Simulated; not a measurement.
**ThCo: how the settings move a single-point run**

Question: which choices in the input matter for ThCo?

Computed with an electronic-structure code (reference: DFT, PBE, PAW with the program's default frozen-core files, scalar-relativistic, unless a step's input says otherwise).

## Step 1: The system as given

It takes space group Cmcm (No. 63, orthorhombic). The conventional cell has a = 3.740 Å, b = 10.880 Å, c = 4.160 Å, α = 90.00°, β = 90.00°, γ = 90.00°. Th (site symmetry m2m) has 7 Co at 2.85 to 3.05 Å as nearest neighbours. Co (site symmetry m2m) is surrounded by 2 Co at 2.77 Å and 7 Th at 2.85 to 3.05 Å.

Structure file:

```
CELL_PARAMETERS angstrom
1.87000 -5.44000 0.00000
1.87000 5.44000 0.00000
0.00000 0.00000 4.16000
ATOMIC_POSITIONS crystal
Th 0.86400 0.13600 0.25000
Th 0.13600 0.86400 0.75000
Co 0.58400 0.41600 0.25000
Co 0.41600 0.58400 0.75000
```

## Step 2: Baseline

File input.yaml:

```yaml
crystal:
  lattice:
    - [1.87, -5.44, 0.0]
    - [1.87, 5.44, 0.0]
    - [0.0, 0.0, 4.16]
  atoms:
    - { symbol: Th, position: [0.864, 0.136, 0.25] }
    - { symbol: Th, position: [0.136, 0.864, 0.75] }
    - { symbol: Co, position: [0.584, 0.416, 0.25], spin: 2.0 }
    - { symbol: Co, position: [0.416, 0.584, 0.75], spin: 2.0 }
magnetization:
  spin_polarized: true
kpoints:
  mp_grid: { grid: [8, 8, 7] }
scf:
  occupations: { method: fermi_dirac, width: 0.05 }
  lower_state_search: "off"
hamiltonian:
  xc: pbe
  pseudopotentials: { kind: paw }
output:
  forces: true
  stress: true
  eigenvalues: true
  populations: true
```

Launch:

```
> dft run input.yaml --threads 2 --pin off --max-ram 6144MiB --backend cpu --events-out ev --progress --plain --runs-dir out
```

The main lines of its log:

```text
[...]
Basis set: ecut = 420 eV, 1649 PW (Γ), exchange–correlation on 80×80×60 points (8 copies of the dense FFT grid, shifted against one another)
[...]
Magnetic group: BNS 63.457 (UNI 555), of the structure as read, at distance tolerance 4.4e-5 Å
k-points: 84 of 448
[...]
SCF iter   1: F=—  HF=-36723.968574 eV  |F-HF|=—  |Δ(HF+E_count)|=         —  Δρ=2.01e-1 (↑2.88e-2 ↓2.01e-1)  dr2=4.14e1  dr2_m=7.87e0  M=0.553 μB ∫|m|=1.126 μB  β_m=0.30  ethr=3.10e-3  ⟨swp⟩=6.7  Hψ=25824  notcnv=0
preconditioner: auto → Kerker (q_TF=auto, 2.562 Å⁻¹)  [metal: Δε(μ)=0.005 eV  Ē_g=9.124 eV  σ=0.050 eV  W_gap=0.03  n_scr=26 (ndim 8)  ℏωp=24.9 eV  f_vac=0.000  D(μ)=2.67/eV (n_scr^D=22)]
[...]
SCF iter   2: F=—  HF=-36722.924624 eV  |F-HF|=—  |Δ(HF+E_count)|=    1.04e0  Δρ=1.38e-1 (↑1.38e-1 ↓8.26e-2)  dr2=2.37e1  dr2_m=7.17e-1  M=1.540 μB ∫|m|=2.587 μB  β_m=0.30  ethr=3.10e-3  ⟨swp⟩=3.9  Hψ=16595  notcnv=0  defer=355
[...]
SCF iter  20: F=-36720.930969 eV  HF=-36720.930969 eV  |F-HF|=2.23e-8  |Δ(HF+E_count)|=   1.28e-7  Δρ=4.43e-6 (↑4.43e-6 ↓1.78e-6)  dr2=2.91e-8  dr2_m=2.13e-9  M=0.000 μB ∫|m|=0.000 μB  β_m=0.95  ethr=1.72e-10  ⟨swp⟩=11.5  Hψ=31804  notcnv=0
SCF iter  21: F=-36720.930969 eV  HF=-36720.930969 eV  |F-HF|=2.81e-9  |Δ(HF+E_count)|=   1.89e-9  Δρ=1.16e-6 (↑9.86e-7 ↓1.16e-6)  dr2=3.27e-9  dr2_m=4.45e-11  M=0.000 μB ∫|m|=0.000 μB  ethr=5.02e-11  ⟨swp⟩=1.9  Hψ=15767  notcnv=0
[...]
SCF converged after 21 iterations
Magnetization: 0.0000 μB (29.0000 up, 29.0000 down)
[...]
Free energy (F): -36720.930969 eV
[...]
E sigma→0 (E₀):  -36720.916768 eV
[...]
Fermi energy:    16.584406 eV
[...]
  P = ⅓ Tr σ = -2.1772 GPa (-21.772 kbar)
[...]
```

It took 39 s on 2 threads of Arm Neoverse V1, shared host; peak memory 0.67 GiB.

## Step 3: Variant: n_extra_bands 8

input.yaml: that of step 2 with these lines changed.

```diff
@@ -17,2 +17,3 @@
   lower_state_search: "off"
+  n_extra_bands: 8
 hamiltonian:
```

Launch:

```
> dft run input.yaml --threads 2 --pin off --max-ram 6144MiB --backend cpu --events-out ev --progress --plain --runs-dir out
```

Output:

```text
Warning: the band count 37 (scf.n_extra_bands) hosts the net moment |M| = 4.0000 μB (N_el = 58) but caps the reachable moment at 2·n_bands − N_el = 16.0000 μB, below the 38 bands that the automatic rule leaves for it — a moment growing past the seed, or the majority channel's smearing tail, pins there with fewer empty majority states than that count leaves; raise or omit scf.n_extra_bands unless the cap is intended
Th: projections on atomic orbitals take those of the free atom [Xe 4f14 5d10] 5f0 6s2 6p6 6d2 7s2, of charge +0.00 (hamiltonian.pseudopotentials.projection_atoms); the dataset's partial waves leave at most 9.8e-5 of an orbital's norm unspanned inside its sphere
scf.n_extra_bands = 8 over 29 filled bands (N_el = 58.0): the run solves 37 bands
Engine: dft
Pseudopotentials: kind: paw
Pseudopotential: Th, paw, valence charge 12, recommended cutoff 420 eV (normal)
Pseudopotential: Co, paw, valence charge 17, recommended cutoff 420 eV (normal)
Functional definition: PBE
  parameter kappa = 0.804
  parameter beta = 0.06672455060314922
  exchange = pbe_x(kappa = kappa, mu = beta*pi^2/3)
  correlation = pbe_c(beta = beta)
Crystal: 4 atoms, lattice volume = 84.638 Å³
Basis set: ecut = 420 eV, 1649 PW (Γ), exchange–correlation on 80×80×60 points (8 copies of the dense FFT grid, shifted against one another)
Bands: 37, of which v1, the nominal top of the filled ones, is band 29 counted from 1 (28 counted from 0)
Symmetry: 8 space group operations
Space group: Cmcm (ITA 63), of the structure as read, at distance tolerance 4.4e-5 Å
Magnetic group: BNS 63.457 (UNI 555), of the structure as read, at distance tolerance 4.4e-5 Å
k-points: 84 of 448
Non-local potential: Th, projectors of the file, l = 0: 3, l = 1: 2, l = 2: 2, l = 3: 3
Non-local potential: Co, projectors of the file, l = 0: 3, l = 1: 2, l = 2: 3, l = 3: 1
PAW form: soft (Blöchl's): semilocal exchange-correlation on the pseudo side does not see the compensation charge
PAW one-centre angular grid: Th, 590 points (default); XC on 64 Gauss nodes
PAW one-centre angular grid: Co, 590 points (default); XC on 64 Gauss nodes
Initial density: superposition of atomic densities (chi_scale 0.1, normalization cell)
Starting moments: Σ|m| = 4 μB on 2 of 4 sites
Initial wavefunctions: pseudopotential atomic-orbital guess
Functional: x = pbe(κ = 0.804, μ = 0.2195149727645171), c = pbe(β = 0.06672455060314922)
SCF iter   1: F=—  HF=-36723.968650 eV  |F-HF|=—  |Δ(HF+E_count)|=         —  Δρ=2.01e-1 (↑2.88e-2 ↓2.01e-1)  dr2=4.14e1  dr2_m=7.87e0  M=0.553 μB ∫|m|=1.126 μB  β_m=0.30  ethr=3.10e-3  ⟨swp⟩=6.7  Hψ=25188  notcnv=0
preconditioner: auto → Kerker (q_TF=auto, 2.562 Å⁻¹)  [metal: Δε(μ)=0.005 eV  Ē_g=8.939 eV  σ=0.050 eV  W_gap=0.03  n_scr=26 (ndim 8)  ℏωp=24.9 eV  f_vac=0.000  D(μ)=2.66/eV (n_scr^D=22)]
spin=Collinear: Kerker preconditioning applied to the charge; magnetization (m = ρ↑ − ρ↓) channel mixes plain (no charge-response kernel on spin).
SCF iter   2: F=—  HF=-36722.923433 eV  |F-HF|=—  |Δ(HF+E_count)|=    1.05e0  Δρ=1.38e-1 (↑1.38e-1 ↓8.26e-2)  dr2=2.37e1  dr2_m=7.17e-1  M=1.540 μB ∫|m|=2.587 μB  β_m=0.30  ethr=3.10e-3  ⟨swp⟩=4.0  Hψ=16400  notcnv=0  defer=235
SCF iter   3: F=—  HF=-36721.436964 eV  |F-HF|=—  |Δ(HF+E_count)|=    1.49e0  Δρ=8.15e-2 (↑3.52e-2 ↓8.15e-2)  dr2=6.40e0  dr2_m=2.37e0  M=0.568 μB ∫|m|=1.510 μB  β_m=0.30  ethr=3.10e-3  ⟨swp⟩=3.1  Hψ=14518  notcnv=0  defer=112
SCF iter   4: F=—  HF=-36724.691389 eV  |F-HF|=—  |Δ(HF+E_count)|=    3.25e0  Δρ=1.80e-1 (↑1.63e-1 ↓1.80e-1)  dr2=1.08e2  dr2_m=7.92e-2  M=1.765 μB ∫|m|=3.098 μB  β_m=1.00  ethr=3.10e-3  ⟨swp⟩=5.9  Hψ=16695  notcnv=0  defer=195
SCF iter   5: F=—  HF=-36720.897926 eV  |F-HF|=—  |Δ(HF+E_count)|=    3.79e0  Δρ=7.33e-2 (↑2.12e-2 ↓7.33e-2)  dr2=3.29e0  dr2_m=1.67e0  M=0.474 μB ∫|m|=1.634 μB  β_m=0.30  ethr=3.10e-3  ⟨swp⟩=4.2  Hψ=14921  notcnv=0
SCF iter   6: F=—  HF=-36720.786139 eV  |F-HF|=—  |Δ(HF+E_count)|=   1.12e-1  Δρ=4.30e-2 (↑4.30e-2 ↓1.03e-2)  dr2=1.03e0  dr2_m=5.27e-1  M=0.602 μB ∫|m|=1.867 μB  β_m=0.30  ethr=3.10e-3  ⟨swp⟩=3.2  Hψ=10888  notcnv=0  defer=149
SCF iter   7: F=—  HF=-36720.788342 eV  |F-HF|=—  |Δ(HF+E_count)|=   2.20e-3  Δρ=2.99e-2 (↑2.99e-2 ↓2.04e-2)  dr2=1.02e-1  dr2_m=4.88e-1  M=0.462 μB ∫|m|=1.643 μB  β_m=0.30  ethr=1.78e-3  ⟨swp⟩=1.5  Hψ=6762  notcnv=0  defer=152
SCF iter   8: F=—  HF=-36720.814715 eV  |F-HF|=—  |Δ(HF+E_count)|=   2.64e-2  Δρ=2.39e-2 (↑2.39e-2 ↓2.07e-2)  dr2=1.42e-2  dr2_m=3.85e-1  M=0.381 μB ∫|m|=1.485 μB  β_m=0.30  ethr=1.76e-4  ⟨swp⟩=2.0  Hψ=7088  notcnv=0  defer=167
SCF iter   9: F=—  HF=-36720.841539 eV  |F-HF|=—  |Δ(HF+E_count)|=   2.68e-2  Δρ=2.35e-2 (↑1.68e-2 ↓2.35e-2)  dr2=3.33e-2  dr2_m=3.15e-1  M=0.309 μB ∫|m|=1.326 μB  β_m=0.30  ethr=2.46e-5  ⟨swp⟩=1.6  Hψ=7720  notcnv=0  defer=167
Mixer restart at iter 9: flushing history
spin-set hold released at iteration 9 (site moments contracting): the magnetisation degrees of freedom join the quasi-Newton model from the next iteration; the mixer history was flushed
SCF iter  10: F=—  HF=-36720.862247 eV  |F-HF|=—  |Δ(HF+E_count)|=   2.07e-2  Δρ=1.92e-2 (↑1.92e-2 ↓1.44e-2)  dr2=1.41e-2  dr2_m=2.18e-1  M=0.279 μB ∫|m|=1.231 μB  β_m=0.65  ethr=2.46e-5  ⟨swp⟩=2.0  Hψ=9131  notcnv=0  defer=165
SCF iter  11: F=—  HF=-36720.969850 eV  |F-HF|=—  |Δ(HF+E_count)|=   1.08e-1  Δρ=3.62e-2 (↑8.42e-3 ↓3.62e-2)  dr2=1.35e0  dr2_m=1.53e-1  M=0.140 μB ∫|m|=0.882 μB  β_m=0.28  ethr=2.43e-5  ⟨swp⟩=3.2  Hψ=13782  notcnv=0  defer=160  recentre
SCF iter  12: F=—  HF=-36720.897416 eV  |F-HF|=—  |Δ(HF+E_count)|=   7.24e-2  Δρ=1.35e-2 (↑1.35e-2 ↓8.80e-3)  dr2=1.38e-2  dr2_m=9.67e-2  M=0.185 μB ∫|m|=0.905 μB  β_m=0.59  ethr=2.43e-5  ⟨swp⟩=3.1  Hψ=14473  notcnv=0  defer=178
SCF iter  13: F=—  HF=-36720.926155 eV  |F-HF|=—  |Δ(HF+E_count)|=   2.87e-2  Δρ=4.18e-3 (↑4.18e-3 ↓9.51e-4)  dr2=1.31e-2  dr2_m=3.18e-3  M=0.001 μB ∫|m|=0.321 μB  β_m=0.87  ethr=2.38e-5  ⟨swp⟩=2.4  Hψ=10608  notcnv=0  defer=177
SCF iter  14: F=—  HF=-36720.931486 eV  |F-HF|=—  |Δ(HF+E_count)|=   5.33e-3  Δρ=3.84e-3 (↑3.84e-3 ↓2.83e-3)  dr2=3.06e-2  dr2_m=3.71e-4  M=-0.010 μB ∫|m|=0.135 μB  β_m=0.93  ethr=2.26e-5  ⟨swp⟩=2.0  Hψ=8067  notcnv=0  defer=176
SCF iter  15: F=—  HF=-36720.930995 eV  |F-HF|=—  |Δ(HF+E_count)|=   4.91e-4  Δρ=9.13e-4 (↑5.47e-4 ↓9.13e-4)  dr2=1.35e-3  dr2_m=4.64e-5  M=-0.010 μB ∫|m|=0.012 μB  β_m=0.81  ethr=2.26e-5  ⟨swp⟩=1.5  Hψ=7289  notcnv=0  defer=176
SCF iter  16: F=—  HF=-36720.930982 eV  |F-HF|=—  |Δ(HF+E_count)|=   1.28e-5  Δρ=5.87e-4 (↑5.87e-4 ↓5.20e-4)  dr2=8.40e-4  dr2_m=8.23e-6  M=-0.005 μB ∫|m|=0.013 μB  β_m=0.91  ethr=2.32e-6  ⟨swp⟩=2.0  Hψ=7754  notcnv=0  defer=176
SCF iter  17: F=—  HF=-36720.930973 eV  |F-HF|=—  |Δ(HF+E_count)|=   9.39e-6  Δρ=3.37e-4 (↑1.78e-4 ↓3.37e-4)  dr2=1.63e-4  dr2_m=6.41e-6  M=-0.000 μB ∫|m|=0.014 μB  β_m=0.71  ethr=1.45e-6  ⟨swp⟩=1.0  Hψ=6070  notcnv=0  defer=176
SCF iter  18: F=—  HF=-36720.930970 eV  |F-HF|=—  |Δ(HF+E_count)|=   2.71e-6  Δρ=9.37e-5 (↑9.37e-5 ↓6.55e-5)  dr2=1.07e-6  dr2_m=4.88e-6  M=0.001 μB ∫|m|=0.008 μB  β_m=0.86  ethr=2.80e-7  ⟨swp⟩=1.5  Hψ=6782  notcnv=0  defer=176
SCF iter  19: F=—  HF=-36720.930969 eV  |F-HF|=—  |Δ(HF+E_count)|=   1.67e-6  Δρ=3.06e-5 (↑3.06e-5 ↓4.48e-6)  dr2=8.16e-7  dr2_m=1.78e-7  M=0.000 μB ∫|m|=0.002 μB  β_m=0.89  ethr=1.85e-9  ⟨swp⟩=2.1  Hψ=10458  notcnv=0  defer=177
iter 20 did not close the SCF: its close was put off for a magnetic moment that had not settled (scf_convergence_deferred on its scf_iter line)
SCF iter  20: F=-36720.930969 eV  HF=-36720.930969 eV  |F-HF|=2.87e-8  |Δ(HF+E_count)|=   1.08e-7  Δρ=4.87e-6 (↑4.87e-6 ↓2.26e-6)  dr2=3.68e-8  dr2_m=2.13e-9  M=0.000 μB ∫|m|=0.000 μB  β_m=0.94  ethr=1.72e-10  ⟨swp⟩=10.9  Hψ=31485  notcnv=0
SCF iter  21: F=-36720.930969 eV  HF=-36720.930969 eV  |F-HF|=1.85e-9  |Δ(HF+E_count)|=   1.49e-9  Δρ=9.94e-7 (↑7.60e-7 ↓9.94e-7)  dr2=2.18e-9  dr2_m=4.95e-11  M=0.000 μB ∫|m|=0.000 μB  ethr=6.35e-11  ⟨swp⟩=1.8  Hψ=15372  notcnv=0
WARN: the starting moments were not kept: the SCF closed with an absolute magnetisation of 2.1e-5 μB, where they sum to 4 μB in size (2 sites). That is at most 0.1 of that sum. Measured as dr2_m measures the in/out step, that magnetisation stands 9.9e-11 eV from none, at or under the dr2_threshold of 1.0e-7 eV: it is no larger than a step whose dr2_m would equal this threshold. The system may hold no moment; this SCF shows only that its start led to no more than that. To try another start: raise the starting moments (crystal.atoms[].spin, magnetization.per_species, magnetization.initial_magnetization, or on a non-collinear deck that types none of these the spinor_matrix: blocks that start its atoms; where the total moment is fixed, keep their sum and leave initial_magnetization as it is; typed ones take the place of any that the run laid by itself, positive ones on a crystal's lanthanoids without a Hubbard term where scf.initial_density.shell_occupations: [] is typed) or, if the notice of its spin-set hold's release reads "site moments contracting" or "site moments show no strong build", lengthen the hold (scf.mixing.spin_hold: { on: { confirm: 4 } }). Each may lead to a state that holds a moment. A second SCF, from the converged charge density, with the starting moments and any scf.initial_density.shell_occupations laid on it anew, would have followed, and was not run: the deck does not ask for one (magnetization.retry_lost_moments is false, the default). To let it run, set magnetization.retry_lost_moments: true and run the deck again, where that key's refused combinations let it; where memory then withholds it, that run's warning says so.
SCF 1 converged in 21 iterations: F = -36720.930969 eV  dr2 = 2.18e-9
SCF converged after 21 iterations
Magnetization: 0.0000 μB (29.0000 up, 29.0000 down)
Absolute magnetization: 0.0000 μB (∫|ρ↑−ρ↓|, with the PAW one-centre terms)
Spin contamination: 0.0000 ħ² per cell (⟨S²⟩ above its minimum at these occupations)
Per-site moments (μB) at R_I (Å): [(1.2226255305625027e-6, 1.1771353991792959), (1.222625530401183e-6, 1.1771353991792959), (-3.0274275144323863e-6, 1.1422153353269253), (-3.027427514535961e-6, 1.1422153353269253)]
Free energy (F): -36720.930969 eV
Harris-Foulkes:  -36720.930969 eV  (|F-HF|=1.85e-9)
Internal energy: -36720.902567 eV  (E = F + TS)
E sigma→0 (E₀):  -36720.916768 eV
Entropy (-TS):   -0.028401 eV (-7.100 meV/atom)
Fermi energy:    16.584405 eV
--- Per-component energies (eV) ---
  E_band       = -514.343498
  E_kinetic    = 1370.629985
  E_local      = -8440.473913  (includes V_loc(G=0)·N_el)
  E_nonlocal   = 1231.374366
  E_hartree    = 3588.310553
  E_xc         = -1096.114212
  E_vxc        = -766.246145  (∫ρ·V_xc dr)
  E_paw        = -27136.035524  (= ΣΔE_a)
  E_vpaw       = -1086.254405  (= ΣTr[D̂ρ^β])
  E_aug_tail   = 0.000154  (compensation charges beyond the density's cutoff)
  E_ewald      = -6238.593976
  E_smearing   = -0.028401  (= −TS)
  E_closure    = 0.000000  (closes the sum)
  Σ components = -36720.930969   (vs F -36720.930969, Δ=0.00e0)
--- Forces (eV/Å), atoms counted from 1 ---
  atom   1  Th     0.00000000    -0.28640952     0.00000000
  atom   2  Th     0.00000000     0.28640952     0.00000000
  atom   3  Co     0.00000000    -0.38303742     0.00000000
  atom   4  Co     0.00000000     0.38303742     0.00000000
  max |Σ_I F_I| component: 5.55e-17 eV/Å
--- Stress (GPa, compression-positive) ---
       -2.288370       0.000000       0.000000
        0.000000      -1.428197       0.000000
        0.000000       0.000000      -2.815000
  P = ⅓ Tr σ = -2.1772 GPa (-21.772 kbar)
--- Band table (eV; the first three rows and the last of 168) ---
  k-point 0 ↑: bands = ["-77.8016", "-77.7971", "-41.1479", "-41.1208", "-41.1188", "-41.0995", "-41.0927", "-41.0874", "-22.4628", "-22.3021", "-1.2559", "-0.6905", "-0.1219", "0.0420", "0.0669", "0.2019", "10.6389", "12.6957", "13.5716", "13.6969", "14.0473", "14.3954", "14.9154", "15.1027", "15.1494", "15.7200", "15.7805", "15.7884", "17.1738", "17.9033", "17.9940", "18.2175", "18.3800", "18.5895", "18.6431", "18.8421", "18.9962"]
  k-point 1 ↑: bands = ["-77.8013", "-77.7973", "-41.1475", "-41.1265", "-41.1135", "-41.0996", "-41.0924", "-41.0877", "-22.4522", "-22.3074", "-1.1869", "-0.7432", "-0.1120", "-0.0973", "0.0581", "0.1285", "11.0049", "12.9732", "13.5341", "13.8696", "14.3254", "14.4825", "14.8979", "15.1809", "15.2672", "15.5597", "15.6959", "15.7281", "17.0566", "17.8747", "17.9628", "18.0104", "18.2322", "18.3967", "18.5333", "18.9989", "19.0009"]
  k-point 2 ↑: bands = ["-77.8007", "-77.7980", "-41.1460", "-41.1331", "-41.1082", "-41.1002", "-41.0916", "-41.0884", "-22.4241", "-22.3236", "-0.9919", "-0.8388", "-0.4102", "-0.0846", "-0.0780", "0.0331", "11.9352", "13.4224", "13.7624", "14.3121", "14.7383", "14.7681", "14.9647", "15.0037", "15.4695", "15.5469", "15.5850", "15.6335", "16.6364", "17.4568", "17.4763", "17.8301", "18.0874", "18.2948", "18.6214", "18.8218", "18.9627"]
  k-point 83 ↓: bands = ["-77.7998", "-77.7988", "-41.1432", "-41.1389", "-41.1041", "-41.1016", "-41.0906", "-41.0894", "-22.3706", "-22.3658", "-1.3474", "-1.3153", "-0.0724", "0.0263", "0.0799", "0.0980", "13.1784", "13.4030", "14.2641", "14.4209", "14.7558", "14.7943", "14.8482", "14.9654", "15.2073", "15.4404", "15.4534", "15.7063", "16.4309", "16.5897", "17.9746", "18.0459", "18.2294", "18.2373", "18.3747", "18.8679", "19.0772"]
--- Löwdin populations: 4 sites ---
  site symbol       q [e]    m [muB]
     0     Th     12.2300     0.0000
     1     Th     12.2300     0.0000
     2     Co     16.6489    -0.0000
     3     Co     16.6489    -0.0000
  spilling = 0.004174 (of n_electrons = 58.000000)
```

It took 40 s on 2 threads of Arm Neoverse V1, shared host; peak memory 0.66 GiB.

Energy and cycle count are those of the reference, so the change (band count) left the result and the number of cycles as they were.

## Step 4: All runs together

```
               run     ending  energy change  pressure (GPa)  gap (eV)  force (eV/Å)  cycles  time
         reference  converged              0            -2.2      0.00          0.38      21  39 s
1: n_extra_bands 8  converged   0.0 meV/atom            -2.2      0.00          0.38      21  40 s
```

Residual by cycle in the longest SCF loop of each run; runs are numbered as in the table. The quantity is the density residual dr2, in eV.

```
cycle  reference   run 1
    1       41.4    41.4
    3       6.41     6.4
    5       3.31    3.29
    6          1    1.03
    8     0.0142  0.0142
   10     0.0137  0.0141
   12     0.0136  0.0138
   14     0.0284  0.0306
   16     8.1e-4  8.4e-4
   17     1.7e-4  1.6e-4
   19     5.9e-7  8.2e-7
   21     3.3e-9  2.2e-9
```

**Reading.** Energy and cycle count are those of the reference, so the change (band count) left the result and the number of cycles as they were.
